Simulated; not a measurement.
**MoW: response to biaxial strain in the a-b plane**

One table from this session's results is given with a row withheld; the runs are named, their logs left out.

Computed with an electronic-structure code (DFT PBEsol, scalar-relativistic, plane waves, PAW, unless a step's input says otherwise).

2 further runs of the same task are left out: 2 set aside as unsound or not needed.

## The structure to begin with

The structure is orthorhombic, space group Cmmm (No. 65). The conventional cell has a = 3.142 Å, b = 4.444 Å, c = 4.444 Å, α = 90.00°, β = 90.00°, γ = 90.00°. Mo (site symmetry mmm) has 4 Mo at 2.72 Å and 4 W at 2.72 Å as nearest neighbours. Around W (site symmetry mmm) lie 4 W at 2.72 Å and 4 Mo at 2.72 Å.

As a file:

```cif
data_structure
_symmetry_space_group_name_H-M 'Cmmm'
_symmetry_Int_Tables_number 65
_cell_length_a 3.1425
_cell_length_b 4.4435
_cell_length_c 4.4444
_cell_angle_alpha 90.000
_cell_angle_beta 90.000
_cell_angle_gamma 90.000
_cell_volume 62.06
loop_
_atom_site_label
_atom_site_type_symbol
_atom_site_symmetry_multiplicity
_atom_site_Wyckoff_symbol
_atom_site_fract_x
_atom_site_fract_y
_atom_site_fract_z
_atom_site_occupancy
Mo1 Mo 2 a 0.00000 0.00000 0.00000 1
W1 W 2 c 0.50000 0.00000 0.50000 1
```

It goes back to an entry of the Materials Project, which need not be the stable form.

The unstrained cell comes from an earlier run at this level (4 atoms, E(σ→0) -30308.0808 eV, gap none (metal)).

The first run:

Contents of input.yaml:

```yaml
crystal:
  lattice:
    - [3.095314946, 0.0, 0.0]
    - [0.0, 4.3768921341, 0.0]
    - [0.0, 0.0, 4.4843806338]
  atoms:
    - { symbol: Mo, position: [0.0, 0.0, 0.0] }
    - { symbol: Mo, position: [0.5, 0.5, 0.0] }
    - { symbol: W, position: [0.5, 0.0, 0.5] }
    - { symbol: W, position: [0.0, 0.5, 0.5] }
basis:
  ecutwfc: 420
kpoints:
  mp_grid: { grid: [14, 10, 10] }
hamiltonian:
  xc: pbesol
scf:
  occupations: { method: gaussian, width: 0.1 }
output:
  forces: true
  stress: true
  eigenvalues: true
relax:
  adjacent_minimum: "off"
  f_tol: 0.008
  max_steps: 40
  cell: { stress_tol: 0.05, fix: [a, b, gamma] }
```

Steps of the session up to this table: The cell strained by -1.5 %; Strain +1.5 %; Strain -3.0 %.

One of the session's tables, all rows but one given; the rest of the session is left out.

Lengths are those of the vectors of the cell that was run; stresses in GPa:

```
strain (%)  ΔE (meV/atom)  a (Å)  b (Å)  c (Å)
      -3.0           50.1  3.048  4.310  4.561
      -1.5              ?      ?      ?      ?
      +0.0            0.0  3.142  4.444  4.444
      +1.5           10.9  3.190  4.510  4.388
```

Q: Estimate the row for strain (%) = -1.5 from the others.

Worked estimate for «ΔE (meV/atom)». A straight line through the neighbours (-3.0, 50.1) and (0.0, 0.0) gives 50.1 + (0.0 − 50.1) × (-1.5 + 3.0) / (0.0 + 3.0) = 25.1; a parabola fitted to 3 rows on both sides gives 13.1.

As computed: ΔE (meV/atom): 12.1; a (Å): 3.095; b (Å): 4.377; c (Å): 4.502. In «ΔE (meV/atom)» the line misses by +13.0 and the parabola by +1.0.

ΔE is over the unstrained cell. Stress in GPa, positive in compression, on the Cartesian axes of the input. 

Wall times: PBEsol single point (4 atoms), 24 s; PBEsol cell relaxation (4 runs, 2 to 4 atoms), 97 s to 4.3 min each. They ran on one thread (processor not recorded). Each time covers all that its run computed. The program was a development build.
